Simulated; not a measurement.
The geometry is COD entry 1522778, unchecked; take it as a test cell.

An input for TiFe and the output that it gave: DFT, PBE, PAW with the program's default frozen-core files, scalar-relativistic.

Command: `dft run input.yaml --threads 1 --pin off --max-ram 3072MiB --backend cpu --events-out ev --progress --plain --runs-dir out` The run took 23 s on 1 thread of Arm Neoverse V1, on a shared host, peak memory 0.41 GiB.

```yaml
crystal:
  lattice:
    - [2.976, 0.0, 0.0]
    - [0.0, 2.976, 0.0]
    - [0.0, 0.0, 2.976]
  atoms:
    - { symbol: Ti, position: [0.5, 0.5, 0.5] }
    - { symbol: Fe, position: [0.0, 0.0, 0.0], spin: 3.0 }
magnetization:
  spin_polarized: true
kpoints:
  mp_grid: { grid: [11, 11, 11] }
  band_path:
    path:
      - [0.0, 0.0, 0.0]
      - [0.0, 0.5, 0.0]
      - [0.5, 0.5, 0.0]
      - [0.0, 0.0, 0.0]
      - [0.5, 0.5, 0.5]
      - [0.0, 0.5, 0.0]
      - [0.5, 0.5, 0.5]
      - [0.5, 0.5, 0.0]
    npoints: 14
scf:
  occupations: { method: fermi_dirac, width: 0.05 }
hamiltonian:
  xc: pbe
  pseudopotentials: { kind: paw }
output:
  forces: true
  stress: true
  eigenvalues: true
  efg: { contact_densities: true }
  populations: true
  bader: true
  dos: { projected: true, de: 0.2, e_range: [-14, 8] }
  write_density: true
  write_potential: true
  elf: true
  volumetric_format: npy
```

The log:

```
Engine: dft
Pseudopotentials: kind: paw
Pseudopotential: Ti, paw, valence charge 12, recommended cutoff 420 eV (normal)
Pseudopotential: Fe, paw, valence charge 16, recommended cutoff 420 eV (normal)
Functional definition: PBE
  parameter kappa = 0.804
  parameter beta = 0.06672455060314922
  exchange = pbe_x(kappa = kappa, mu = beta*pi^2/3)
  correlation = pbe_c(beta = beta)
Crystal: 2 atoms, lattice volume = 26.357 Å³
Basis set: ecut = 420 eV, 485 PW (Γ), exchange–correlation on 40×40×40 points (8 copies of the dense FFT grid, shifted against one another)
Bands: 20, of which v1, the nominal top of the filled ones, is band 14 counted from 1 (13 counted from 0)
Symmetry: 48 space group operations
Space group: Pm-3m (ITA 221), of the structure as read, at distance tolerance 3.0e-5 Å
Magnetic group: BNS 221.92 (UNI 1594), of the structure as read, at distance tolerance 3.0e-5 Å
k-points: 56 of 1331
Non-local potential: Ti, projectors of the file, l = 0: 3, l = 1: 2, l = 2: 3, l = 3: 1
Non-local potential: Fe, projectors of the file, l = 0: 3, l = 1: 2, l = 2: 3, l = 3: 1
PAW form: soft (Blöchl's): semilocal exchange-correlation on the pseudo side does not see the compensation charge
PAW one-centre angular grid: Ti, 590 points (default); XC on 64 Gauss nodes
PAW one-centre angular grid: Fe, 590 points (default); XC on 64 Gauss nodes
Initial density: superposition of atomic densities (chi_scale 0.1, normalization cell)
Starting moments: Σ|m| = 3 μB on 1 of 2 sites
Initial wavefunctions: pseudopotential atomic-orbital guess
Functional: x = pbe(κ = 0.804, μ = 0.2195149727645171), c = pbe(β = 0.06672455060314922)
SCF iter   1: F=—  HF=-6982.224006 eV  |F-HF|=—  |Δ(HF+E_count)|=         —  Δρ=2.42e-1 (↑2.42e-1 ↓1.46e-1)  dr2=2.57e0  dr2_m=8.68e0  M=0.083 μB ∫|m|=0.619 μB  β_m=0.30  ethr=3.10e-3  ⟨swp⟩=3.7  Hψ=8440  notcnv=0
Mixer restart at iter 1: flushing history
preconditioner: auto → none  [metal: Δε(μ)=0.008 eV  Ē_g=5.133 eV  σ=0.050 eV  W_gap=0.04  n_scr=6 (ndim 8)  ℏωp=25.1 eV  f_vac=0.000  D(μ)=0.90/eV (n_scr^D=6)  sad-step TF]
SCF iter   2: F=—  HF=-6980.732222 eV  |F-HF|=—  |Δ(HF+E_count)|=    1.49e0  Δρ=1.41e-1 (↑1.41e-1 ↓1.35e-1)  dr2=7.21e-1  dr2_m=4.41e0  M=0.060 μB ∫|m|=0.594 μB  β_m=0.59  ethr=3.10e-3  ⟨swp⟩=2.2  Hψ=4402  notcnv=0  defer=40
SCF iter   3: F=—  HF=-6983.794519 eV  |F-HF|=—  |Δ(HF+E_count)|=    3.06e0  Δρ=1.93e-1 (↑1.93e-1 ↓1.38e-1)  dr2=2.85e1  dr2_m=2.35e-1  M=0.015 μB ∫|m|=0.486 μB  β_m=0.38  ethr=2.58e-3  ⟨swp⟩=3.7  Hψ=5678  notcnv=0  defer=42  recentre
SCF iter   4: F=—  HF=-6980.876582 eV  |F-HF|=—  |Δ(HF+E_count)|=    2.92e0  Δρ=2.79e-2 (↑1.25e-2 ↓2.79e-2)  dr2=1.86e-1  dr2_m=7.88e-2  M=0.002 μB ∫|m|=0.384 μB  β_m=0.37  ethr=2.58e-3  ⟨swp⟩=3.7  Hψ=6134  notcnv=0  defer=6
SCF iter   5: F=—  HF=-6980.960314 eV  |F-HF|=—  |Δ(HF+E_count)|=   8.37e-2  Δρ=8.52e-3 (↑3.30e-3 ↓8.52e-3)  dr2=2.90e-2  dr2_m=3.04e-3  M=-0.002 μB ∫|m|=0.316 μB  β_m=0.69  ethr=6.64e-4  ⟨swp⟩=2.1  Hψ=3708  notcnv=0  defer=23
SCF iter   6: F=—  HF=-6981.001447 eV  |F-HF|=—  |Δ(HF+E_count)|=   4.11e-2  Δρ=5.33e-3 (↑1.01e-3 ↓5.33e-3)  dr2=7.46e-3  dr2_m=1.67e-3  M=-0.001 μB ∫|m|=0.185 μB  β_m=0.84  ethr=1.04e-4  ⟨swp⟩=2.7  Hψ=3708  notcnv=0  defer=23
SCF iter   7: F=—  HF=-6981.001822 eV  |F-HF|=—  |Δ(HF+E_count)|=   3.75e-4  Δρ=3.32e-3 (↑3.32e-3 ↓7.86e-4)  dr2=2.19e-3  dr2_m=8.10e-4  M=-0.001 μB ∫|m|=0.111 μB  β_m=0.92  ethr=2.67e-5  ⟨swp⟩=2.0  Hψ=3524  notcnv=0  defer=22
SCF iter   8: F=—  HF=-6981.002186 eV  |F-HF|=—  |Δ(HF+E_count)|=   3.64e-4  Δρ=2.26e-3 (↑2.26e-3 ↓3.57e-4)  dr2=1.03e-3  dr2_m=3.96e-4  M=-0.000 μB ∫|m|=0.062 μB  β_m=0.96  ethr=7.82e-6  ⟨swp⟩=1.6  Hψ=2776  notcnv=0  defer=16
SCF iter   9: F=—  HF=-6981.002274 eV  |F-HF|=—  |Δ(HF+E_count)|=   8.79e-5  Δρ=2.38e-4 (↑2.29e-4 ↓2.38e-4)  dr2=7.58e-5  dr2_m=2.22e-7  M=-0.000 μB ∫|m|=0.002 μB  β_m=0.98  ethr=3.68e-6  ⟨swp⟩=1.5  Hψ=2681  notcnv=0  defer=16
SCF iter  10: F=—  HF=-6981.002275 eV  |F-HF|=—  |Δ(HF+E_count)|=   9.81e-7  Δρ=6.70e-5 (↑6.70e-5 ↓3.35e-5)  dr2=1.47e-6  dr2_m=8.49e-8  M=0.000 μB ∫|m|=0.001 μB  β_m=0.82  ethr=2.71e-7  ⟨swp⟩=1.9  Hψ=2573  notcnv=0  defer=16
SCF iter  11: F=—  HF=-6981.002275 eV  |F-HF|=—  |Δ(HF+E_count)|=   4.21e-7  Δρ=1.71e-5 (↑5.10e-6 ↓1.71e-5)  dr2=4.42e-8  dr2_m=2.59e-8  M=-0.000 μB ∫|m|=0.000 μB  β_m=0.91  ethr=5.26e-9  ⟨swp⟩=2.3  Hψ=3504  notcnv=0  defer=16
SCF iter  12: F=—  HF=-6981.002275 eV  |F-HF|=—  |Δ(HF+E_count)|=   8.37e-9  Δρ=4.88e-6 (↑4.88e-6 ↓1.38e-6)  dr2=8.49e-9  dr2_m=1.39e-9  M=-0.000 μB ∫|m|=0.000 μB  β_m=0.94  ethr=1.58e-10  ⟨swp⟩=2.1  Hψ=3538  notcnv=0  defer=16
SCF iter  13: F=—  HF=-6981.002275 eV  |F-HF|=—  |Δ(HF+E_count)|=  8.49e-10  Δρ=4.47e-7 (↑4.47e-7 ↓3.99e-7)  dr2=1.27e-10  dr2_m=1.45e-11  M=0.000 μB ∫|m|=0.000 μB  β_m=0.87  ethr=3.03e-11  ⟨swp⟩=1.5  Hψ=2576  notcnv=0  defer=16
SCF iter  14: F=-6981.002275 eV  HF=-6981.002275 eV  |F-HF|=1.34e-10  |Δ(HF+E_count)|=  9.09e-12  Δρ=3.51e-7 (↑3.51e-7 ↓3.50e-7)  dr2=1.40e-10  dr2_m=3.83e-13  M=0.000 μB ∫|m|=0.000 μB  ethr=1.00e-12  ⟨swp⟩=4.1  Hψ=9505  notcnv=0
SCF 1 converged in 14 iterations: F = -6981.002275 eV  dr2 = 1.40e-10
  greatest PAW one-centre occupation: 1.000 electrons in one spin orbital (limit 2), on the Fe atom at site 1 (counted from 0), in its partial waves of l = 0
WARN: the starting moments were not kept: the SCF closed with an absolute magnetisation of 1.5e-6 μB, where they sum to 3 μB in size (1 site). That is at most 0.1 of that sum. Measured as dr2_m measures the in/out step, that magnetisation stands 1.4e-12 eV from none, at or under the dr2_threshold of 1.0e-7 eV: it is no larger than a step whose dr2_m would equal this threshold. The system may hold no moment; this SCF shows only that its start led to no more than that. To try another start: raise the starting moments (crystal.atoms[].spin, magnetization.per_species, magnetization.initial_magnetization, or on a non-collinear deck that types none of these the spinor_matrix: blocks that start its atoms; where the total moment is fixed, keep their sum and leave initial_magnetization as it is; typed ones take the place of any that the run laid by itself, positive ones on a crystal's lanthanoids without a Hubbard term where scf.initial_density.shell_occupations: [] is typed) or, if the notice of its spin-set hold's release reads "site moments contracting" or "site moments show no strong build", lengthen the hold (scf.mixing.spin_hold: { on: { confirm: 4 } }). Each may lead to a state that holds a moment. A second SCF, from the converged charge density, with the starting moments and any scf.initial_density.shell_occupations laid on it anew, would have followed, and was not run: the deck does not ask for one (magnetization.retry_lost_moments is false, the default). To let it run, set magnetization.retry_lost_moments: true and run the deck again, where that key's refused combinations let it; where memory then withholds it, that run's warning says so.
NSCF: frozen V_eff on 99 k-points
SCF converged after 14 iterations
Magnetization: 0.0000 μB (14.0000 up, 14.0000 down)
Absolute magnetization: 0.0000 μB (∫|ρ↑−ρ↓|, with the PAW one-centre terms)
Spin contamination: 0.0000 ħ² per cell (⟨S²⟩ above its minimum at these occupations)
Per-site moments (μB) at R_I (Å): [(-1.7169667369423488e-7, 1.0631327856857768), (7.56831217308286e-7, 1.0631327856857768)]
Free energy (F): -6981.002275 eV
Harris-Foulkes:  -6981.002275 eV  (|F-HF|=1.34e-10)
Internal energy: -6980.998926 eV  (E = F + TS)
E sigma→0 (E₀):  -6981.000600 eV
Entropy (-TS):   -0.003349 eV (-1.674 meV/atom)
Fermi energy:    16.973419 eV
--- Per-component energies (eV) ---
  E_band       = -353.894572
  E_kinetic    = 628.387742
  E_local      = -2961.463885  (includes V_loc(G=0)·N_el)
  E_nonlocal   = 221.121658
  E_hartree    = 1250.983866
  E_xc         = -217.233128
  E_vxc        = -276.270377  (∫ρ·V_xc dr)
  E_paw        = -2412.085874  (= ΣΔE_a)
  E_vpaw       = -467.638832  (= ΣTr[D̂ρ^β])
  E_aug_tail   = 0.000892  (compensation charges beyond the density's cutoff)
  E_ewald      = -3490.710198
  E_smearing   = -0.003349  (= −TS)
  E_closure    = -0.000000  (closes the sum)
  Σ components = -6981.002275   (vs F -6981.002275, Δ=0.00e0)
--- Forces (eV/Å), atoms counted from 1 ---
  atom   1  Ti     0.00000000    -0.00000000     0.00000000
  atom   2  Fe    -0.00000000    -0.00000000    -0.00000000
  max |Σ_I F_I| component: 1.53e-29 eV/Å
--- Stress (GPa, compression-positive) ---
       -4.031941      -0.000000       0.000000
        0.000000      -4.031941       0.000000
        0.000000       0.000000      -4.031941
  P = ⅓ Tr σ = -4.0319 GPa (-40.319 kbar)
--- PAW observables at the nuclei: V_zz in 10²¹ V/m², potentials from the cell's mean, atoms counted from 1 ---
  atom   1  Ti V_zz =    -0.000000   η = 0.0000   by run symmetry: forbidden
            electrostatic potential = -2534.863490 V   contact ρ = 56792.628108 e/Å³   contact ρ_s (e/Å³): all electrons -0.000001, valence -0.000001
  atom   2  Fe V_zz =    -0.000000   η = 0.0000   by run symmetry: forbidden
            electrostatic potential = -3211.310495 V   contact ρ = 100582.614044 e/Å³   contact ρ_s (e/Å³): all electrons -0.000003, valence -0.000001
--- Band table (eV; the first three rows and the last of 112) ---
  k-point 0 ↑: bands = ["-69.8263", "-39.8679", "-35.8830", "-35.8830", "-35.8830", "-15.9744", "-15.9744", "-15.9744", "9.6140", "13.4035", "13.4035", "16.0445", "16.0445", "16.0445", "18.2841", "18.2841", "20.1230", "20.1230", "20.1230", "26.4467"]
  k-point 1 ↑: bands = ["-69.8261", "-39.8659", "-35.8852", "-35.8826", "-35.8826", "-16.0001", "-15.9728", "-15.9728", "9.7812", "13.4831", "13.4860", "16.0322", "16.0322", "16.0806", "18.1847", "18.3210", "19.8856", "19.8856", "20.0772", "25.6959"]
  k-point 2 ↑: bands = ["-69.8255", "-39.8607", "-35.8914", "-35.8818", "-35.8818", "-16.0685", "-15.9685", "-15.9685", "10.2672", "13.6984", "13.7159", "16.0039", "16.0039", "16.1816", "17.8973", "18.4029", "19.3321", "19.3321", "19.9501", "24.1395"]
  k-point 55 ↓: bands = ["-69.8180", "-39.7747", "-35.9142", "-35.9141", "-35.9141", "-16.2082", "-16.2082", "-16.2079", "14.7689", "14.8985", "14.8985", "15.2003", "15.2003", "15.2082", "17.1794", "17.1794", "20.3414", "20.3414", "24.8044", "25.4303"]
--- Löwdin populations: 2 sites ---
  site symbol       q [e]    m [muB]
     0     Ti     11.7235    -0.0000
     1     Fe     15.9495     0.0000
  spilling = 0.011679 (of n_electrons = 28.000000)
--- Bader charges: 2 sites ---
  site symbol  charge [e]  shift [e]    m [muB]
     0     Ti      1.1723     0.0046     0.0000
     1     Fe     -1.1723     0.0046     0.0000
  estimated error of the sums over rays = 3.3e-4 e
```
